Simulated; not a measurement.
**PI2, a database entry at a rescaled volume**

```xyz
6
Lattice="4.4598 0.0000 0.0000 1.0068 6.9698 0.0000 2.0428 0.8977 6.9969" Properties=species:S:1:pos:R:3 pbc="T T T"
P     4.8144    1.8366    6.7366
P     2.6951    6.0309    0.2603
I     3.5561    2.1861    4.6351
I     3.9533    5.6813    2.3618
I     1.5208    2.3245    1.3591
I     5.9886    5.5429    5.6378
```

Level: PBE, no spin polarisation; 420 eV; 4×3×3 (shifted by 0.5, 0, 0.5 steps) mesh; fermi-dirac occupations (width 0.1 eV); the program, fixed geometry.

Problem. Where is the largest force?

Solution. The largest is on P1 (and as large on other atoms): 0.27 eV/Å, components (0.27, 0.02, 0.00). It makes 124° with the line to a nearest neighbour, P2 at 2.23 Å.

Problem. Is it stable against the elements?

Solution. -0.04 eV an atom against the elements' usual phases (free molecules for gases, crystals otherwise, with no correction for O₂ or N₂), too near zero to call. Relaxing would lower it.

Problem. What is the band gap?

Solution. The gap on the k mesh is 1.84 eV; the mesh may miss the band edges, so the true gap of this level can be smaller.

Problem. What does the stress say?

Solution. The pressure is 1.8 GPa (compression positive), so with the atoms held at these fractions the cell would first expand.

Problem. Which orbitals make up the band edges?

Solution. Within 0.7 eV of the edges, the states project mainly on I p (70 %) and P p (23 %) below the gap and on I p (45 %) and P p (42 %) above it.

Problem. Give the Bader charges.

Solution. Bader charges in e: P +0.21, I -0.11. In the mean P gives up most and I takes most.

Origin: a database entry at a rescaled volume. Caveats: an odd or shifted mesh can miss the band edges, so this level's true gap may be smaller; no spin-orbit coupling, which can shift this gap by tenths of an eV.

Cost: the run behind this (6 atoms in its input) took 70 s on one thread (processor not recorded). The program was a development build.
